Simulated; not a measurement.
Runs of the program on ZrCu. Symmetry: Pm-3m, No. 221, cubic system. The conventional cell has a = 3.253 Å, b = 3.253 Å, c = 3.253 Å, α = 90.00°, β = 90.00°, γ = 90.00°. Zr (site symmetry m-3m) is surrounded by 8 Cu at 2.82 Å. Cu (site symmetry m-3m) is surrounded by 8 Zr at 2.82 Å. The cell comes from a database or a generator and needn't be the stable form of this composition.

| task | level | cell | k mesh | cutoff (eV) | smearing | basis error allowed | gap on the mesh (eV) | pressure (GPa) |
| --- | --- | --- | --- | --- | --- | --- | --- | --- |
| band structure | LDA | as given | 8 × 8 × 8 | 226 | gaussian 0.05 eV | 0.001 eV/atom | - | -7.0 |
| relaxation of cell and atoms | LDA | relaxed from: atoms moved at random, drawn with an rms of 0.15 Å | 8 × 8 × 8 | - | methfessel-paxton 0.1 eV | 0.001 eV/atom | - | 0.0 |
| elastic constants | BLYP | as given | 6 × 6 × 6 | 240 | methfessel-paxton 0.1 eV | 0.001 eV/atom | none | 6.9 |
| single point | PBE | as given | 6 × 6 × 6 | 210 | fermi-dirac 0.03 eV | 0.002 eV/atom | none | (a) |
| single point | PBEsol | as given | 8 × 8 × 8 | 226 | gaussian 0.1 eV | 0.001 eV/atom | none | -3.1 |

Alike in all rows: potentials or basis all-electron LAPW, scalar-relativistic; no spin polarisation.

Q: Fill in the values left out.

A: (a) 2.1.

Caveats: the k mesh is thin for a metal, which can move the energy by tens of meV per atom (some runs); a metal's response needs a denser mesh (some runs); the cell is more than 3 GPa from zero pressure, which shifts response properties (some runs); elastic constants of metals need much finer meshes, so these are rough (some runs).

A k mesh can miss the band edges, and the runs leave out spin-orbit coupling on Zr.

A gap of «none» marks a metal or a gap under the smearing width.

The runs don't all hold the same shells in valence.

Wall times with 2 atoms in the input: PBE single point, 7 s; PBEsol single point, 12 s; LDA band structure, 25 s; BLYP elastic-constant run, 89 s; LDA cell relaxation, 15 min. They ran on one thread of Intel Xeon at 2.7 GHz. Launch command: `dft run input.yaml --threads 1 --pin off --max-ram 3072MiB --backend cpu --events-out ev --progress --plain --runs-dir out`. The times give a sense of scale, and aren't a controlled comparison. The hosts were shared with other jobs. The program was a development build.
